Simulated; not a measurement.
Level of theory: DFT PBE, scalar-relativistic, plane waves, PAW. All cells share a 420 eV cutoff and Γ-centred k meshes spaced at most 0.3 Å⁻¹ (0.19 for metals, 2π included).

Temperature and zero-point effects are left out. The comparison covers the computed candidates alone. For metals, differences of a few meV/atom aren't resolved. No run is spin-polarised.

5 distinct structures were compared, and only named types are asked about.

(1) Which is lower for GaSe, the caesium chloride or the NaTl (B32) structure, and by how much?

(2) Which is lower for GaSe, the rock salt or the caesium chloride structure, and by how much?

(3) Which is lower for GaSe, the NaTl (B32) or the rock salt structure, and by how much?

Answers

(1) The caesium chloride structure, by 194 meV/atom. It takes 20.6 Å³/atom against 21.4.

(2) The rock salt structure, by 329 meV/atom. It takes 21.2 Å³/atom against 20.6.

(3) The rock salt structure, by 523 meV/atom. It takes 21.2 Å³/atom against 21.4.

Timing: 8 of the runs behind this (PBE cell relaxation; inputs of 2 to 4 atoms) needed 25 s to 7 min of wall time each (median 2.4 min), on one thread of various Intel Xeon processors (where recorded). Some hosts were shared, so the times are rough. The program was a development build.
